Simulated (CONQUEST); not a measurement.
## HgS under changes of volume

One of the cells (22.170 Å³/atom); the others are scaled copies at fixed shape and fractional positions:

```xyz
4
Lattice="3.9729 0.0000 0.0000 0.0000 3.9729 0.0000 0.0000 0.0000 5.6185" Properties=species:S:1:pos:R:3 pbc="T T T"
Hg    0.0000    0.0000    0.0000
Hg    1.9864    1.9864    2.8092
S     0.0000    0.0000    2.8092
S     1.9864    1.9864    0.0000
```

Measurements of this composition are mostly on another form, of space group No. 152.

- Program: CONQUEST 1.3
- Functional: PBEsol
- Potentials or basis: PseudoDojo NC PBEsol, DZP, grid of 40 × 40 × 60 points
- k mesh: 7 × 7 × 5
- Occupations: fermi-dirac, width 0.05 eV
- Spin: no spin polarisation

```tsv
volume (Å³/atom)	energy over the lowest point (meV/atom)	pressure (GPa)
20.866	0.00	-1.3
21.301	5.40	-2.6
21.736	?	?
22.170	26.16	-5.0
22.605	40.93	-5.8
23.040	57.77	-6.6
```

Question: What does the run at 21.736 Å³/atom give?

Answer: Energy over the lowest point 13.97 meV/atom; pressure -3.7 GPa.

Worked out: A Birch-Murnaghan fit of order 3 (a polynomial in V^(-2/3)) to the other rows has its minimum at 20.52 Å³/atom, just outside them, with B0 = V·E''(V) = 79 GPa and B' = 5.6. It gives 14.28 meV/atom at 21.736 Å³/atom, against the run's 13.97, and -dE/dV = -3.9 GPa, against -3.7.

Energies are extrapolated to zero smearing.

Caveats: the basis of atomic orbitals isn't converged, which shifts pressures, moduli and gaps; the run breaks the cell's symmetry a little.

Timing: 6 timed runs behind this (PBEsol equation of state) took 56 to 69 s of wall time each (median 58 s), on one thread of Intel Xeon Platinum 8259CL (Skylake/Cascade Lake). Launch command: `OMP_NUM_THREADS=1 Conquest`. The hosts were shared with other jobs.
